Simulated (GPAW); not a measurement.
TlBi2:

```
Bi Tl
1.0
     5.70866    0.00000    0.00000
    -2.85433    4.94385    0.00000
     0.00000    0.00000    3.39376
Bi Tl
2 1
Direct
  0.33333 0.66667 0.50000
  0.66667 0.33333 0.50000
  0.00000 0.00000 0.00000
```

The cell is a database's computed one.

Program: GPAW 26.7.0. Alike in all runs: cell as given; cutoff (eV) 600.

**Question.** Order these runs on this cell by their pressure, lowest first.
A. level PBEsol; potentials or basis PAW data sets generated in the run's folder for this functional, pw; spin SOC, no magnetisation; k mesh 5 × 5 × 6; smearing fermi-dirac 0.05 eV; band path GMKGALHA,LM,KH; band points 60; spin axis theta (degrees) 90; spin axis phi (degrees) 45; soc after scf second variation
B. level BLYP; potentials or basis PAW data sets generated in the run's folder for this functional, pw; spin off; k mesh 6 × 6 × 8; smearing fermi-dirac 0.05 eV; band path GMKGALHA,LM,KH; band points 100
C. level PBE; potentials or basis GPAW PAW data sets (gpaw-data 1.2.1), pw; spin off; k mesh 6 × 6 × 8; smearing gaussian 0.011 eV
D. level RPBE; potentials or basis the program's PAW data sets (release 1.2.1) made for this functional, pw; spin off; k mesh 6 × 6 × 8; smearing fermi-dirac 0.05 eV; band path GMKGALHA,LM,KH; band points 80

**Answer.** A (-2.1 GPa), C (0.6 GPa), D (2.2 GPa), B (4.3 GPa).

Caveats: spin-orbit coupling was added after a scalar SCF, so levels and gaps hold it while energy, forces, pressure and moments don't (some runs).

Wall time of the runs with 3 atoms in the input: PBE single point, 61 s; PBEsol band structure, 2.1 min; RPBE band structure, 3 min; BLYP band structure, 4.3 min. They ran on one thread of Arm Neoverse V1 or Arm Neoverse V2. The times give a sense of scale, and aren't a controlled comparison. The hosts were shared, so the times are rough.
